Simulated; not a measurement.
Runs of the program on TePt. The structure is trigonal, space group R-3m (No. 166). Conventional cell: a = 3.963 Å, b = 3.963 Å, c = 19.983 Å, α = 90.00°, β = 90.00°, γ = 120.00°. Around Pt (site symmetry 3m) lie 3 Te at 2.59 Å and 3 Pt at 2.72 Å. Te (site symmetry 3m) is surrounded by 3 Pt at 2.59 Å.

| level | gap on the mesh (eV) | pressure (GPa) | relaxed volume (Å³/atom) |
| --- | --- | --- | --- |
| PBE | none | 0.0 | (a) |
| PBE+D3(BJ)-ATM | none | 0.0 | 22.51 |
| PBE+D3(BJ) | none | 0.0 | 22.30 |
| PBE+D4 | none | 0.0 | 22.34 |

Alike in all rows: task relaxation of cell and atoms; potentials or basis built-in PAW; no spin polarisation; cell relaxed; k mesh 8 × 8 × 8; cutoff (eV) 420; smearing fermi-dirac 0.05 eV.

Task: Fill in the values left out.

Result: (a) 23.90.

Caveats: the plane-wave basis is chosen anew once the cell has moved, so the energies of steps on either side of that aren't comparable; pairwise dispersion overbinds metals, which lowers pressure and volume (some runs).

A k mesh can miss the band edges, and the runs leave out spin-orbit coupling on Pt, Te.

A gap of «none» marks a metal or a gap under the smearing width.

Run times: 4 timed runs behind this (inputs of 4 atoms) took 14 to 16 s of wall time each, on 2 threads of AMD EPYC 9R45 (Zen 5). Of these: PBE+D4 cell relaxation, 15 s; PBE+D3(BJ) cell relaxation, 16 s; PBE cell relaxation, 16 s. This isn't a like-for-like benchmark. The hosts were shared with other jobs. The program was a development build.
